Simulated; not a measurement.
What DFT gives for K$_{2}$Au$_{3}$

```
CELL_PARAMETERS angstrom
0.00000 5.51787 0.00000
4.85080 0.00000 0.00000
2.42540 2.75894 -4.97717
ATOMIC_POSITIONS crystal
Au 0.00000 0.00000 0.00000
Au 0.25360 0.50000 0.00000
Au 0.74640 0.50000 0.00000
K 0.69700 0.19700 0.60600
K 0.30300 0.80300 0.39400
```

Method: LDA, no spin polarisation; PAW, plane waves to 420 eV, 8×8×8 Γ-centred mesh, fermi-dirac occupations (width 0.1008 eV), atoms fixed.

Task: Is there a gap?

Result: It is a metal, with about 1.1 states/eV a cell as the mean within 0.25 eV of the Fermi level, mostly Au s (35 %), K s (29 %) and Au d (15 %).

Task: Is the cell too large or too small?

Result: The pressure is -3.0 GPa (compression positive), so with the atoms held at these fractions the cell would first shrink. The principal stresses -4.2, -3.2, -1.8 GPa differ, so its shape would change too.

Task: Give the Bader charges.

Result: Bader charges in e: K +0.72, Au -0.48. In the mean K gives up most and Au takes most.

Task: Describe some of the short contacts.

Result: Au–Au at 2.72 Å: least valence density 0.41 e/Å³ and ELF 0.30 there. K–Au at 3.33 Å: least valence density 0.08 e/Å³ and ELF 0.04 there. K–K at 3.82 Å: least valence density 0.02 e/Å³ and ELF 0.01 there, so no covalent bond. These are pseudo-fields; inside the PAW spheres they differ from the all-electron ones.

Origin: a database entry at a rescaled volume.

The run behind this (5 atoms in its input) took 67 s of wall time on one thread (processor not recorded). The program was a development build.
